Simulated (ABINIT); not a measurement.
Crystal: BaO.

```
Ba O
1.0
     0.00000    2.75000    2.75000
     2.75000    0.00000    2.75000
     2.75000    2.75000    0.00000
Ba O
1 1
Cartesian
  0.0000 0.0000 0.0000
  2.7500 2.7500 2.7500
```

Program: ABINIT 10.8.3 (patched build). Alike in all runs: task single point; no spin polarisation; cell as given; k mesh 6 × 6 × 6; cutoff (eV) 952.

Q: Order these runs on this cell by their band gap on the k mesh, lowest first.
A. level PBE; potentials or basis PseudoDojo NC SR PBE v0.4.1 standard; smearing fixed
B. level PBE0; potentials or basis SPMS NC PBE v1.0; smearing fermi-dirac 0.05 eV; most SCF steps 60; thinning of the exchange mesh (fockdownsampling) 2 × 2 × 2
C. level HSE06; potentials or basis PseudoDojo NC SR PBE v0.4.1 standard; smearing fixed; most SCF steps 60; thinning of the exchange mesh (fockdownsampling) 2 × 2 × 2

A: A (1.94 eV), C (3.14 eV), B (3.99 eV).

Caveats: spin-orbit coupling is left out, which moves the levels of the heavy elements; exact exchange is summed on a coarse mesh, which widens gaps by tenths of an eV (some runs); this release of the barium file is off (some runs); Libxc's HSE differs a little from that of other programs (some runs).

A k mesh can miss the band edges.

Wall times with 2 atoms in the input: PBE single point, 4.4 s on 8 MPI ranks of Arm Neoverse V1; HSE06 single point, 12 min on 4 MPI ranks of Arm Neoverse V2; PBE0 single point, 14 min on 4 MPI ranks of Arm Neoverse V2. Each time covers all that its run computed. The hosts were shared with other jobs, which can slow a run.
